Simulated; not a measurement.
# A series in space group Fm-3m

All 4 crystals share space group Fm-3m (No. 225) and the same kinds of sites, 2 atoms in the primitive cell. They are database entries and needn't be the stable phases. The set is a selection: crystals with an unstable lattice, a very soft shear in a metal or doubtful stress slopes were left out. Cells are relaxed by PAW under the functional.

Quantity: elastic moduli (Hill averages, relaxed ions; θ_D from sound speeds over directions). Level: r²SCAN, all-electron LAPW, scalar-relativistic.

```tsv
crystal	cell (conventional)	k mesh	smearing (eV)
NaI	a = 6.467 Å	8×8×8	none
MgO	a = 4.204 Å	10×10×10	none
CaO	a = 4.795 Å	10×10×10	none
SrO	a = 5.161 Å	8×8×8	none
```

**Question.** Rank them by ν, lowest first.
A. CaO
B. NaI
C. SrO
D. MgO

**Answer.** D (0.181), A (0.216), C (0.236), B (0.253).

All values:

| crystal | B (GPa) | G (GPa) | C11 (GPa) | C44 (GPa) | ν | θ_D (K) |
| --- | --- | --- | --- | --- | --- | --- |
| NaI | 16.9 | 10.0 | 35.0 | 8.1 | 0.253 | 167 |
| MgO | 167 | 135 | 310 | 157 | 0.181 | 952 |
| CaO | 117 | 81.8 | 231 | 79.4 | 0.216 | 676 |
| SrO | 93.3 | 59.9 | 183 | 55.6 | 0.236 | 442 |

Cost: 4 timed runs behind this (r2SCAN elastic-constant; inputs of 2 atoms) took 44 s to 1.8 min of wall time each, on one thread of various AMD EPYC, Arm Neoverse and Intel Xeon processors. The hosts were shared, and the program was a development build.
